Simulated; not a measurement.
# BaCd: single points about a listed cell, part 2 of 2

Aim: see how energy, forces, stress and gap of BaCd answer to swapped elements, distortions that keep the symmetry. Nothing is relaxed unless a step says so.

DFT PBE, scalar-relativistic, plane waves, PAW.

### 5 Substitution of an element, cell strained: Cd → Zn

input.yaml

```yaml
crystal:
  lattice:
    - [4.0851486094, 0.0, 0.0]
    - [0.0, 4.0851486094, 0.0]
    - [0.0, 0.0, 4.0851486094]
  atoms:
    - { symbol: Ba, position: [0.0, 0.0, 0.0] }
    - { symbol: Zn, position: [0.5, 0.5, 0.5] }
basis:
  ecutwfc: 420
kpoints:
  mp_grid: { grid: [10, 10, 10] }
hamiltonian:
  xc: pbe
scf:
  occupations: { method: gaussian, width: 0.1 }
output:
  forces: true
  stress: true
  eigenvalues: true
```

On the command line:

```console
> dft run input.yaml --threads 1 --pin off --max-ram 1331MiB --backend cpu --events-out ev --progress --plain --runs-dir out
```

The log of the run, shortened:

```text
Warning: RAYON_NUM_THREADS=1 ignored (pool sized by the plan → 1); use --threads N
[...]
Pseudopotentials: kind: paw
Pseudopotential: Ba, paw, valence charge 10, recommended cutoff 420 eV (normal), Ba.paw
Pseudopotential: Zn, paw, valence charge 12, recommended cutoff 420 eV (normal), Zn.paw
Functional definition: PBE
[...]
Crystal: 2 atoms, lattice volume = 68.175 Å³
Basis set: ecut = 420 eV, 1357 PW (Γ), exchange–correlation on 60×60×60 points (8 copies of the dense FFT grid, shifted against one another)
Bands: 15, of which v1, the nominal top of the filled ones, is band 11 counted from 1 (10 counted from 0)
Symmetry: 48 space group operations
Space group: Pm-3m (ITA 221), of the structure as read, at distance tolerance 4.1e-5 Å
k-points: 56 of 1000
[...]
SCF iter   1: F=—  HF=-9268.929037 eV  |F-HF|=—  |Δ(HF+E_count)|=         —  Δρ=1.14e-3  dr2=4.53e-4  ethr=1.77e-3  ⟨swp⟩=7.3  Hψ=5554  notcnv=0
[...]
SCF iter   8: F=-9268.929213 eV  HF=-9268.929213 eV  |F-HF|=1.20e-8  |Δ(HF+E_count)|=   4.31e-8  Δρ=5.52e-6  dr2=1.24e-8  ethr=4.55e-10  ⟨swp⟩=4.3  Hψ=2973  notcnv=0
[...]
SCF converged after 8 iterations
Free energy (F): -9268.929213 eV
[...]
E sigma→0 (E₀):  -9268.924601 eV
Entropy (-TS):   -0.009224 eV (-4.612 meV/atom)
Fermi energy:    7.749192 eV
[...]
--- Forces (eV/Å), atoms counted from 1 ---
  atom   1  Ba     0.00000000     0.00000000     0.00000000
  atom   2  Zn     0.00000000     0.00000000     0.00000000
[...]
--- Stress (GPa, compression-positive) ---
        0.222798      -0.000000       0.000000
        0.000000       0.222798       0.000000
        0.000000       0.000000       0.222798
  P = ⅓ Tr σ = 0.2228 GPa (2.228 kbar)
--- Band table (eV; the first three rows and the last of 56) ---
  k-point 0: bands = ["-20.4995", "-5.4797", "-5.4797", "-5.4797", "0.8024", "0.8024", "0.8671", "0.8671", "0.8671", "2.4797", "8.3408", "8.3408", "11.3666", "11.3666", "11.3666"]
[...]
```

It took 1.9 s on 1 thread of an x86-64 CPU, shared host; peak memory 0.43 GiB.

### 6 A further run, with the input changed

Edit input.yaml of step 5 so:

```diff
@@ -14,7 +14,9 @@
   xc: pbe
+  hubbard: { sites: [{ species: Zn, l: p, u_eff: 40.0 }] }
 scf:
   occupations: { method: gaussian, width: 0.1 }
+  max_iter: 50
 output:
   forces: true
+  eigenvalues: true
   stress: true
-  eigenvalues: true
```

On the command line:

```console
> dft run input.yaml --threads 1 --pin off --max-ram 1331MiB --backend cpu --events-out ev --progress --plain --runs-dir out
```

The log of the run, shortened:

```text
Warning: RAYON_NUM_THREADS=1 ignored (pool sized by the plan → 1); use --threads N
Ba: projections on atomic orbitals take those of the free atom [Kr 4d10] 5s2 5p6 6s2, of charge +0.00 (hamiltonian.pseudopotentials.projection_atoms); the dataset's partial waves leave at most 9.7e-6 of an orbital's norm unspanned inside its sphere
Zn: projections on atomic orbitals take those of the free atom [Ar] 3d10 4s2, of charge +0.00 (hamiltonian.pseudopotentials.projection_atoms); the dataset's partial waves leave at most 6.8e-7 of an orbital's norm unspanned inside its sphere
Zn: the file doesn't list 4p, so it is added from the neutral free atom; the dataset's partial waves leave at most 1.1e-4 of an orbital's norm unspanned inside its sphere
[...]
[... 2 set-up lines as earlier in the session ...]
[...]
SCF iter   9: F=-9259.989889 eV  HF=-9259.989889 eV  |F-HF|=9.04e-10  |Δ(HF+E_count)|=   2.81e-8  Δρ=2.93e-6  dr2=4.95e-9  ethr=4.55e-10  ⟨swp⟩=13.0  Hψ=7321  notcnv=0
[...]
SCF converged after 9 iterations
Free energy (F): -9259.989889 eV
[...]
E sigma→0 (E₀):  -9259.988883 eV
Entropy (-TS):   -0.002011 eV (-1.006 meV/atom)
Fermi energy:    11.210561 eV
[...]
--- Forces (eV/Å), atoms counted from 1 ---
  atom   1  Ba    -0.00000000     0.00000000     0.00000000
  atom   2  Zn     0.00000000    -0.00000000     0.00000000
[...]
--- Stress (GPa, compression-positive) ---
       20.624687      -0.000000       0.000000
        0.000000      20.624687       0.000000
        0.000000       0.000000      20.624687
  P = ⅓ Tr σ = 20.6247 GPa (206.247 kbar)
--- Band table (eV; the first three rows and the last of 56) ---
  k-point 0: bands = ["-18.5656", "-3.5642", "-3.5642", "-3.5642", "-0.2191", "-0.2191", "-0.1538", "-0.1538", "-0.1538", "2.0940", "8.9208", "8.9208", "13.7866", "13.7866", "13.7866"]
[...]
Occupation matrices written to <dir>
```

Wall time 3.8 s (1 thread of an x86-64 CPU, shared host); peak memory 0.44 GiB.

### 7 Can this result be trusted?

The run converged and reported no error, with warnings (filled band counts differ across k points). It gives a pressure of 21 GPa, far from the sound run.

Look at the input: hamiltonian.hubbard.sites is [{species: Zn, l: p, u_eff: 40.0}]. The Hubbard parameter is far from any physical value.

The way back: delete hamiltonian.hubbard.sites.

| run | ending | energy change | pressure (GPa) | gap (eV) | force (eV/Å) | cycles | time |
| --- | --- | --- | --- | --- | --- | --- | --- |
| step 5 | converged | 0 | 0.2 | 0.00 | 0.00 | 8 | 1.9 s |
| altered | converged | +4.47 eV/atom (U changed: no physical gain or loss) | 20.6 | 0.00 | 0.00 | 9 | 3.8 s |

Changing the Hubbard U moves the energy by +4.47 eV/atom, and the pressure goes from 0.2 to 20.6 GPa. The U term adds an energy of its own, so the shift says nothing about which run is better. Cost: 9 SCF cycles against 8, 3.8 s against 1.9 s.

### 8 A distortion that keeps the symmetry

Against the listed cell: strain xx, yy, zz, yz, xz, xy = +3.8, +3.8, +3.8, +0.0, +0.0, +0.0 %.

input.yaml

```yaml
crystal:
  lattice:
    - [4.4144413036, 0.0, 0.0]
    - [0.0, 4.4144413036, 0.0]
    - [0.0, 0.0, 4.4144413036]
  atoms:
    - { symbol: Ba, position: [0.0, 0.0, 0.0] }
    - { symbol: Cd, position: [0.5, 0.5, 0.5] }
basis:
  ecutwfc: 420
kpoints:
  mp_grid: { grid: [10, 10, 10] }
hamiltonian:
  xc: pbe
scf:
  occupations: { method: gaussian, width: 0.1 }
output:
  forces: true
  stress: true
  eigenvalues: true
  populations: true
```

On the command line:

```console
> dft run input.yaml --threads 1 --pin off --max-ram 1331MiB --backend cpu --events-out ev --progress --plain --runs-dir out
```

The log of the run, shortened:

```text
Warning: RAYON_NUM_THREADS=1 ignored (pool sized by the plan → 1); use --threads N
[...]
[... 4 set-up lines as earlier in the session ...]
[...]
Crystal: 2 atoms, lattice volume = 86.026 Å³
Basis set: ecut = 420 eV, 1743 PW (Γ), exchange–correlation on 60×60×60 points (8 copies of the dense FFT grid, shifted against one another)
Bands: 19, of which v1, the nominal top of the filled ones, is band 15 counted from 1 (14 counted from 0)
[... 1 set-up line as earlier in the session ...]
Space group: Pm-3m (ITA 221), of the structure as read, at distance tolerance 4.4e-5 Å
k-points: 56 of 1000
[...]
SCF iter   1: F=—  HF=-14204.623349 eV  |F-HF|=—  |Δ(HF+E_count)|=         —  Δρ=1.05e-3  dr2=1.95e-3  ethr=1.77e-3  ⟨swp⟩=7.2  Hψ=6055  notcnv=0
[...]
SCF converged after 6 iterations
Free energy (F): -14204.622510 eV
[...]
E sigma→0 (E₀):  -14204.618784 eV
Entropy (-TS):   -0.007452 eV (-3.726 meV/atom)
Fermi energy:    7.623013 eV
[...]
--- Forces (eV/Å), atoms counted from 1 ---
  atom   1  Ba    -0.00000000     0.00000000    -0.00000000
  atom   2  Cd     0.00000000    -0.00000000    -0.00000000
[...]
--- Stress (GPa, compression-positive) ---
       -1.661704       0.000000       0.000000
        0.000000      -1.661704       0.000000
       -0.000000       0.000000      -1.661704
  P = ⅓ Tr σ = -1.6617 GPa (-16.617 kbar)
--- Band table (eV; the first three rows and the last of 56) ---
  k-point 0: bands = ["-94.9682", "-56.0137", "-56.0137", "-56.0137", "-21.0124", "-6.0753", "-6.0753", "-6.0753", "-0.8568", "-0.8568", "-0.8011", "-0.8011", "-0.8011", "2.8177", "8.3301", "8.3301", "10.8509", "10.8509", "10.8509"]
[...]
--- Löwdin populations: 2 sites ---
  site symbol       q [e]
     0     Ba      9.2323
     1     Cd     19.7006
  spilling = 0.035568 (of n_electrons = 30.000000)
```

Wall time 2.9 s (1 thread of an x86-64 CPU, shared host); peak memory 0.43 GiB.

By site:

| atom | Löwdin electrons |
| --- | --- |
| Ba1 | 9.23 |
| Cd2 | 19.70 |

The Löwdin counts miss 1.07 of the 30 electrons, which the atomic orbitals do not span, so they are no charges.

### 9 Changed: mp_grid.grid [3, 3, 3], occupations.method tetrahedron_uncorrected, width left out

input.yaml

```yaml
crystal:
  lattice:
    - [4.4144413036, 0.0, 0.0]
    - [0.0, 4.4144413036, 0.0]
    - [0.0, 0.0, 4.4144413036]
  atoms:
    - { symbol: Ba, position: [0.0, 0.0, 0.0] }
    - { symbol: Cd, position: [0.5, 0.5, 0.5] }
basis:
  ecutwfc: 420
kpoints:
  mp_grid: { grid: [3, 3, 3] }
hamiltonian:
  xc: pbe
scf:
  occupations: { method: tetrahedron_uncorrected }
output:
  forces: true
  eigenvalues: true
  stress: true
```

On the command line:

```console
> dft run input.yaml --threads 1 --pin off --max-ram 1331MiB --backend cpu --events-out ev --progress --plain --runs-dir out
```

The log of the run, shortened:

```text
Warning: RAYON_NUM_THREADS=1 ignored (pool sized by the plan → 1); use --threads N
band count auto-derived: 21 (N_el = 30.0; filled up to band 15; 19 by the electrons, moments and atoms)
[...]
[... 4 set-up lines as earlier in the session ...]
[...]
Crystal: 2 atoms, lattice volume = 86.026 Å³
Basis set: ecut = 420 eV, 1743 PW (Γ), exchange–correlation on 60×60×60 points (8 copies of the dense FFT grid, shifted against one another)
Bands: 21, of which v1, the nominal top of the filled ones, is band 15 counted from 1 (14 counted from 0)
[... 2 set-up lines as earlier in the session ...]
k-points: 4 of 27
[...]
SCF iter   6: F=-14204.496543 eV  HF=-14204.496543 eV  |F-HF|=0.00e0  |Δ(HF+E_count)|=   1.46e-7  Δρ=4.91e-6  dr2=2.13e-8  ethr=3.33e-10  ⟨swp⟩=8.5  Hψ=464  notcnv=0
the Fermi level stands where the interpolated count of states jumps: at 7.533460 eV it rises by 0.074074 electrons, of which the electron count takes 0.066774; the states there are filled in part, alike; this SCF's result reports no band edges (scf.occupations.method)
[...]
SCF converged after 6 iterations
Free energy (F): -14204.496543 eV
[...]
E sigma→0 (E₀):  -14204.496543 eV
Entropy (-TS):   -0.059663 eV (-29.832 meV/atom)
Fermi energy:    7.533460 eV
[...]
--- Forces (eV/Å), atoms counted from 1 ---
  atom   1  Ba    -0.00000000    -0.00000000     0.00000000
  atom   2  Cd    -0.00000000    -0.00000000    -0.00000000
[...]
--- Stress (GPa, compression-positive) ---
       -1.780045      -0.000000       0.000000
       -0.000000      -1.780045       0.000000
        0.000000       0.000000      -1.780045
  P = ⅓ Tr σ = -1.7800 GPa (-17.800 kbar)
--- Band table (eV) ---
[... band rows left out ...]
[...]
```

It took 0.48 s on 1 thread of an x86-64 CPU, shared host; peak memory 0.34 GiB.

| run | ending | energy change | pressure (GPa) | gap (eV) | force (eV/Å) | cycles | time |
| --- | --- | --- | --- | --- | --- | --- | --- |
| step 8 | converged | 0 | -1.7 | 0.00 | 0.00 | 6 | 2.9 s |
| variant | converged | +61.1 meV/atom (σ→0) | -1.8 | 0.00 | 0.00 | 6 | 0.48 s |

Changing the k-point mesh and smearing moves the energy by +61.1 meV/atom (σ→0 values). More than one kind of setting changed, and this run alone doesn't tell their shares apart. Cost: 0.48 s against 2.9 s. The variant is not converged in its settings.

### 10 All points side by side

What follows sums up all 2 parts.

```
step                                                case  energy (meV/atom)  pressure (GPa)  largest force (eV/Å)  gap on the mesh (eV)
                                listed cell, run earlier                  0             0.2                  0.00                  0.00
   2                     a change within the space group              +12.3             1.6                  0.00                  0.00
   5  substitution of an element, cell strained: Cd → Zn                n/a             0.2                  0.00                  0.00
   8                a distortion that keeps the symmetry              +23.4            -1.7                  0.00                  0.00
```

Energies are counted from the listed cell, with the smearing taken to zero. Other atoms or functionals have another zero of energy (n/a). A gap of 0.00 means none on the mesh at this level.

**Reading.** At the listed geometry the pressure is 0.2 GPa and the largest force 0.00 eV/Å: close to this functional's equilibrium. No comparable point lies below the listed cell. The costliest is step 8, at 23 meV/atom. The distorted cells of the listed formula and level show no gap on the mesh.
